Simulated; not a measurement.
What moves the pressure of Pb?

```yaml
crystal:
  lattice:
    - [0.00000, 2.46980, 2.46980]
    - [2.46980, 0.00000, 2.46980]
    - [2.46980, 2.46980, 0.00000]
  atoms:
    - { symbol: Pb, position: [0.00000, 0.00000, 0.00000] }
```

Conventional cell: a = 4.940 Å, b = 4.940 Å, c = 4.940 Å, α = 90.00°, β = 90.00°, γ = 90.00°. Pb (atom 1) is surrounded by 12 Pb at 3.49 Å.

Structure: COD 9012959, as refined from experiment and not relaxed. It is an old determination, and later ones may differ.

Theory: DFT, PBE, all-electron LAPW, scalar-relativistic.

The runs use a Γ-centred 12×12×12 k mesh, Fermi–Dirac smearing of 0.05 eV, basis error target 0.25 meV/atom, no spin polarisation.

Spin–orbit coupling is off unless a change turns it on.

In this reference run the pressure is 3.0 GPa (positive in compression). Each change below is made alone, on the same k mesh, with fractional coordinates held unless an atom is moved; x, y and z are the Cartesian axes.

(1) Order the changes by the shift of the pressure, most negative first.
A. z strained by +1.5 % at fixed volume
B. functional pbesol
C. functional lda
D. functional r2scan
E. volume scaled by 0.975
F. no relativity

Answers

(1) C (-4.5 GPa), B (-2.9 GPa), D (-1.2 GPa), A (-0.1 GPa), E (+1.4 GPa), F (+2.0 GPa).

Cost: 7 timed runs behind this took 9.9 to 15 s of wall time each (median 10 s), on one thread (processor not recorded). The program was a development build.
